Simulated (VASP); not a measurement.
# CsBr (Pm-3m) in VASP: further runs

One crystal, CsBr, is run at these levels: PBEsol, PBE; tasks: G0W0 quasiparticle levels.

Program: VASP 6.6.1. These are calculated values, not measurements. Logs are shortened: lines on timing, memory, paths and dates and some standing lists are left out, and cuts for length are marked.

## 1. The structure

The structure is cubic, space group Pm-3m (No. 221). The conventional cell has a = 4.326 Å, b = 4.326 Å, c = 4.326 Å, α = 90.00°, β = 90.00°, γ = 90.00°. Cs (site symmetry m-3m) is surrounded by 8 Br at 3.75 Å. Br (site symmetry m-3m) has 8 Cs at 3.75 Å as nearest neighbours.

The cell comes from a database or a generator and needn't be the stable form of this composition.

## 2. G0W0 quasiparticle levels, PBEsol

Contents of POSCAR:

```
CsBr
1.0
    4.3256222200      0.0000000000      0.0000000000
    0.0000000000      4.3256222200      0.0000000000
    0.0000000000      0.0000000000      4.3256222200
Cs Br
1 1
Direct
    0.0000000000      0.0000000000      0.0000000000
    0.5000000000      0.5000000000      0.5000000000
```

Contents of INCAR.step1:

```
PREC = Accurate ; ENCUT = 450
EDIFF = 1E-8 ; ISMEAR = 0
SIGMA = 0.01 ; LREAL = False
LASPH = True ; NELM = 100
ALGO = Normal ; LWAVE = True
LCHARG = False ; GGA = PS
```

Contents of INCAR.step2:

```
PREC = Accurate ; ENCUT = 450
EDIFF = 1E-8 ; ISMEAR = 0
SIGMA = 0.01 ; LREAL = False
LASPH = True ; NELM = 1
ALGO = Exact ; LWAVE = True
LCHARG = False ; GGA = PS
NBANDS = 508 ; LOPTICS = True
ISTART = 1
```

Contents of INCAR.step3:

```
PREC = Accurate ; ENCUT = 450
EDIFF = 1E-8 ; ISMEAR = 0
SIGMA = 0.01 ; LREAL = False
LASPH = True ; ALGO = EVGW0
LWAVE = False ; LCHARG = False
GGA = PS ; NELMGW = 1
NBANDS = 508 ; ENCUTGW = 150
NOMEGA = 64 ; PRECFOCK = Fast
ISTART = 1 ; NBANDSGW = 16
```

Contents of KPOINTS:

```
regular mesh
0
Gamma
  3 3 3
```

Potentials or basis: VASP PAW PBE potentials, release 64 (Cs_sv_GW, Br_GW).

Launch:

```bash
cat potpaw_PBE.64/Cs_sv_GW/POTCAR potpaw_PBE.64/Br_GW/POTCAR > POTCAR
cp INCAR.step1 INCAR
mpirun -np 1 vasp_std > vasp.out
cp INCAR.step2 INCAR
mpirun -np 1 vasp_std > vasp.out
cp INCAR.step3 INCAR
mpirun -np 1 vasp_std > vasp.out
```

OUTCAR:

```text
PREC = Accurate
   ENCUT = 450
   EDIFF = 1E-8
   ISMEAR = 0
   LREAL = False
   LASPH = True
   GGA = PS
   NELMGW = 1
   ENCUTGW = 150
   PRECFOCK = Fast
   ISTART = 1

 ion  position               nearest neighbor table
   1  0.000  0.000  0.000-
   2  0.500  0.500  0.500-

  LATTYP: Found a simple cubic cell.
 ALAT       =     4.3256222200

  Lattice vectors:

 A1 = (   4.3256222200,   0.0000000000,   0.0000000000)
 A2 = (   0.0000000000,   4.3256222200,   0.0000000000)
 A3 = (   0.0000000000,   0.0000000000,   4.3256222200)

Analysis of symmetry for initial positions (statically):
=====================================================================
 Subroutine PRICEL returns:
 Original cell was already a primitive cell.

 Routine SETGRP: Setting up the symmetry group for a
 simple cubic supercell.

 Subroutine GETGRP returns: Found 48 space group operations
 (whereof 48 operations were pure point group operations)
 out of a pool of 48 trial point group operations.

The static configuration has the point symmetry O_h .

Analysis of symmetry for dynamics (positions and initial velocities):
=====================================================================
 Subroutine PRICEL returns:
 Original cell was already a primitive cell.

 Routine SETGRP: Setting up the symmetry group for a
 simple cubic supercell.

 Subroutine GETGRP returns: Found 48 space group operations
 (whereof 48 operations were pure point group operations)
 out of a pool of 48 trial point group operations.

The dynamic configuration has the point symmetry O_h .

 Subroutine INISYM returns: Found 48 space group operations
 (whereof 48 operations are pure point group operations),
 and found     1 'primitive' translations

----------------------------------------------------------------------------------------

                                     Primitive cell

  volume of cell :      80.9368

  direct lattice vectors                    reciprocal lattice vectors
     4.325622220  0.000000000  0.000000000     0.231180614  0.000000000  0.000000000
     0.000000000  4.325622220  0.000000000     0.000000000  0.231180614  0.000000000
     0.000000000  0.000000000  4.325622220     0.000000000  0.000000000  0.231180614

  length of vectors
     4.325622220  4.325622220  4.325622220     0.231180614  0.231180614  0.231180614

  position of ions in fractional coordinates (direct lattice)
     0.000000000  0.000000000  0.000000000
     0.500000000  0.500000000  0.500000000

  ion indices of the primitive-cell ions
   primitive index   ion index
                 1           1
                 2           2

----------------------------------------------------------------------------------------

 KPOINTS: regular mesh

Automatic generation of k-mesh.
 Grid dimensions read from file:
 generate k-points for:    3    3    3

 Generating k-lattice:

  Cartesian coordinates                     Fractional coordinates (reciprocal lattice)
     0.077060205  0.000000000  0.000000000     0.333333333  0.000000000  0.000000000
     0.000000000  0.077060205  0.000000000     0.000000000  0.333333333  0.000000000
     0.000000000  0.000000000  0.077060205     0.000000000  0.000000000  0.333333333

  Length of vectors
     0.077060205  0.077060205  0.077060205

  Shift w.r.t. Gamma in fractional coordinates (k-lattice)
     0.000000000  0.000000000  0.000000000

 Subroutine IBZKPT returns following result:
 ===========================================

 Found      4 irreducible k-points:

 Following reciprocal coordinates:
            Coordinates               Weight
  0.000000  0.000000  0.000000      1.000000
  0.333333  0.000000  0.000000      6.000000
  0.333333  0.333333  0.000000     12.000000
  0.333333  0.333333  0.333333      8.000000
   k-points           NKPTS =      4   k-points in BZ     NKDIM =     27   number of bands    NBANDS=    508
   number of dos      NEDOS =    301   number of ions     NIONS =      2
   total plane-waves  NPLWV =  27000
   dimension x,y,z NGX =    30 NGY =   30 NGZ =   30
   dimension x,y,z NGXF=    60 NGYF=   60 NGZF=   60
   ions per type =               1   1
   NGX,Y,Z   is equivalent  to a cutoff of  11.53, 11.53, 11.53 a.u.
   NGXF,Y,Z  is equivalent  to a cutoff of  23.06, 23.06, 23.06 a.u.
 SYSTEM =  unknown system
   PREC   = accura    normal or accurate (medium, high low for compatibility)
   ISTART =      1    job   : 0-new  1-cont  2-samecut
   ICHARG =      0    charge: 1-file 2-atom 10-const
   ISPIN  =      1    spin polarized calculation?
   LNONCOLLINEAR =      F non collinear calculations
   LSORBIT =      F    spin-orbit coupling
   LASPH  =      T    aspherical Exc in radial PAW
   ENCUT  =  450.0 eV  33.07 Ry    5.75 a.u.   7.48  7.48  7.48*2*pi/ulx,y,z
   NELM   =     60;   NELMIN=  2; NELMDL=  0     # of ELM steps
   EDIFF  = 0.1E-07   stopping-criterion for ELM
   LREAL  =      F    real-space projection
   EDIFFG = 0.1E-06   stopping-criterion for IOM
   NSW    =      0    number of steps for IOM
   IBRION =     -1    ionic relax: 0-MD 1-quasi-New 2-CG
   NFREE  =      0    steps in history (QN), initial steepest desc. (CG)
   ISIF   =      0    stress and relaxation
   ISYM   =      3    0-nonsym 1-usesym 2-fastsym
   POTIM  = 0.5000    time-step for ionic-motion
   TEBEG  =    0.0;   TEEND  =   0.0 temperature during run
   PSTRESS=    0.0 pullay stress
   NELECT =      16.0000    total number of electrons
   NUPDOWN=      -1.0000    fix difference up-down
   EMIN   =  10.00;   EMAX   =-10.00  energy-range for DOS
   EFERMI =   0.00;   METHOD = LEGACY
   ISMEAR =     0;   SIGMA  =   0.01  broadening in eV -4-tet -1-fermi 0-gaus
   EFERMI_NEDOS =   21; number of points for ismear=-14 and -15
   IALGO  =     38    algorithm
   IMIX   =      4    mixing-type and parameters
     AMIX     =   0.40;   BMIX     =  1.00
     AMIX_MAG =   1.60;   BMIX_MAG =  1.00
  volume/ion in A,a.u.               =      40.47       273.09
  Fermi-wavevector in a.u.,A,eV,Ry     =   0.953673  1.802181 12.374397  0.909493
  Thomas-Fermi vector in A             =   2.082350
   LORBIT       =      0    0 simple, 1 ext, 2 COOP (PROOUT), +10 PAW based schemes
   GGA     = PS    functional components
   LHFCALC =     T    Hartree Fock is set to
   PRECFOCK=fast      Normal, Fast or Accurate (Low or Medium for compatibility)
   ENCUT4O =  -1.0   cutoff for four orbital integrals eV
   NKREDX  =     1    reduce k-point grid by
   NKREDY  =     1    reduce k-point grid by
   NKREDZ  =     1    reduce k-point grid by
   AEXX    =    1.0000 exact exchange contribution
   HFSCREEN=    0.0000 screening length (either q_TF or 0.3 A-1)
   HFSCREENC=   0.0000 screening length for correlation (either q_TF or 0.3 A-1)
   ENCUTFOCK=  -1.0 apply spherical cutoff to Coloumb kernel
   IVDW    =     0    specifies the selected vdW correction
   LEPSILON=     F    determine dielectric tensor
   LRPA    =     F    only Hartree local field effects (RPA)
   LRPAFORCE           =     F    calculate RPA forces
   ENCUTGW             = 150.0    cutoff for response function in eV
   ENCUTGWSOFT         = 120.0    soft cutoff for Coulomb kernel in GW response function in eV
   ENCUTLF             =  -1.0    cutoff for local field effects
   NELMGW              =     1    number of iterations in solving QP/BSE equation
   NELMHF              =     1    number of iterations in the inner HF iteration
   NKREDLFX            =     1    NKREDLFY  =   1   NKREDLFZ  =   1
 non-spin polarized calculation
 Gauss-broadening in eV      SIGMA  =   0.01
  energy-cutoff  :      450.00
  volume of cell :       80.94
 maximum number of plane-waves:      1767
 NGX is ok and might be reduce to    30
  NGX = 16; NGY = 16; NGZ = 16
   NGX = 15   NGY = 15   NGZ = 15
 maximum number of plane-waves:       341

 QP shifts <psi_nk| G(iteration)W_0 |psi_nk>: iteration 1
 for sc-GW calculations column KS-energies equals QP-energies in previous step
 and V_xc(KS)=  KS-energies - (<T + V_ion + V_H > + <T+V_H+V_ion>^1  + <V_x>^1)

 k-point   1 :       0.0000    0.0000    0.0000
  band No.  KS-energies  QP-energies   sigma(KS)   V_xc(KS)     V^pw_x(r,r')   Z            occupation Imag(sigma)

      1     -19.5471     -20.4619     -15.8300     -14.3715     -22.7659       0.6272       2.0000       1.0546
      2     -12.1101     -13.2533     -15.7588     -13.9945     -22.1141       0.6480       2.0000       1.0229
      3      -6.1361      -8.2058     -15.6073     -13.0150     -17.4880       0.7984       2.0000       0.0516
      4      -6.1361      -8.2058     -15.6073     -13.0150     -17.4880       0.7984       2.0000       0.0516
      5      -6.1361      -8.2058     -15.6073     -13.0150     -17.4880       0.7984       2.0000       0.0516
      6       0.2300      -1.4732     -14.7962     -12.6263     -16.4081       0.7849       2.0000       0.0581
[... 8 lines left out ...]
     15      12.1838      13.1278      -7.2447      -8.4128      -3.3093       0.8082       0.0000      -0.1287
     16      12.1838      13.1278      -7.2447      -8.4128      -3.3093       0.8082       0.0000      -0.1287

 k-point   2 :       0.3333    0.0000    0.0000
  band No.  KS-energies  QP-energies   sigma(KS)   V_xc(KS)     V^pw_x(r,r')   Z            occupation Imag(sigma)

      1     -19.5108     -20.4354     -15.8802     -14.4133     -22.7844       0.6303       2.0000       1.0395
      2     -12.1181     -13.2460     -15.7148     -13.9523     -22.0744       0.6400       2.0000       1.0044
      3      -6.4256      -8.5028     -15.3641     -12.7661     -17.2724       0.7995       2.0000       0.0590
      4      -6.0622      -8.1272     -15.6882     -13.1072     -17.5313       0.8001       2.0000       0.0452
      5      -6.0622      -8.1272     -15.6882     -13.1072     -17.5313       0.8001       2.0000       0.0452
      6      -0.8066      -2.5260     -13.5242     -11.3048     -15.2354       0.7747       2.0000       0.0689
[... 8 lines left out ...]
     15       9.7363      10.9773      -8.1186      -9.6591      -4.2046       0.8055       0.0000      -0.0716
     16      11.3108      12.3490      -7.3162      -8.6142      -3.2360       0.7998       0.0000      -0.1087

 k-point   3 :       0.3333    0.3333    0.0000
  band No.  KS-energies  QP-energies   sigma(KS)   V_xc(KS)     V^pw_x(r,r')   Z            occupation Imag(sigma)

      1     -19.4782     -20.4104     -15.9223     -14.4493     -22.8016       0.6329       2.0000       1.0297
      2     -12.0596     -13.1804     -15.7840     -14.0258     -22.1255       0.6375       2.0000       0.9847
      3      -6.5644      -8.6404     -15.1671     -12.5227     -17.1598       0.7851       2.0000       0.0726
      4      -6.4625      -8.5463     -15.2989     -12.6823     -17.2364       0.7964       2.0000       0.0633
      5      -6.0085      -8.0738     -15.7488     -13.1731     -17.5757       0.8019       2.0000       0.0424
      6      -0.5395      -2.2686     -13.9626     -11.7408     -15.6603       0.7783       2.0000       0.0650
[... 8 lines left out ...]
     15      10.3126      11.2204      -6.9727      -8.1005      -3.0332       0.8050       0.0000      -0.0952
     16      11.7544      12.8373      -7.0961      -8.4573      -2.8567       0.7956       0.0000      -0.1372

 k-point   4 :       0.3333    0.3333    0.3333
  band No.  KS-energies  QP-energies   sigma(KS)   V_xc(KS)     V^pw_x(r,r')   Z            occupation Imag(sigma)

      1     -19.4475     -20.3995     -15.9620     -14.4823     -22.8179       0.6433       2.0000       1.0211
      2     -11.9993     -13.1076     -15.8580     -14.1028     -22.1749       0.6315       2.0000       0.9602
      3      -6.4627      -8.5462     -15.2835     -12.6585     -17.2285       0.7937       2.0000       0.0641
      4      -6.4491      -8.5405     -15.3034     -12.6777     -17.2225       0.7965       2.0000       0.0583
      5      -6.4491      -8.5405     -15.3034     -12.6777     -17.2225       0.7965       2.0000       0.0583
      6      -0.5827      -2.3160     -13.8796     -11.6420     -15.6022       0.7746       2.0000       0.0664
[... 8 lines left out ...]
     15      12.2998      13.4849      -8.1847      -9.6796      -3.9936       0.7928       0.0000      -0.1354
     16      12.2998      13.4849      -8.1847      -9.6796      -3.9936       0.7928       0.0000      -0.1354
```

It took 4.2 min on 1 thread of Intel Xeon Platinum 8259CL at 2.50GHz (Skylake/Cascade Lake), shared host; peak memory 0.77 GiB.

What came out:

| Item | Value |
| --- | --- |
| Band gap on the k mesh, mean-field level | 4.23 eV, direct |
| Quasiparticle gap | 6.69 eV |
| Least direct quasiparticle gap | 6.69 eV |

Caveat: the k mesh is coarse (spacing up to 0.48 Å⁻¹), so the values aren't converged; bands, screening cutoff and mesh are small and nothing is extrapolated, so the quasiparticle values aren't converged; spin-orbit coupling is left out, which moves the levels of the heavy elements.

[end of part 1 of 2]
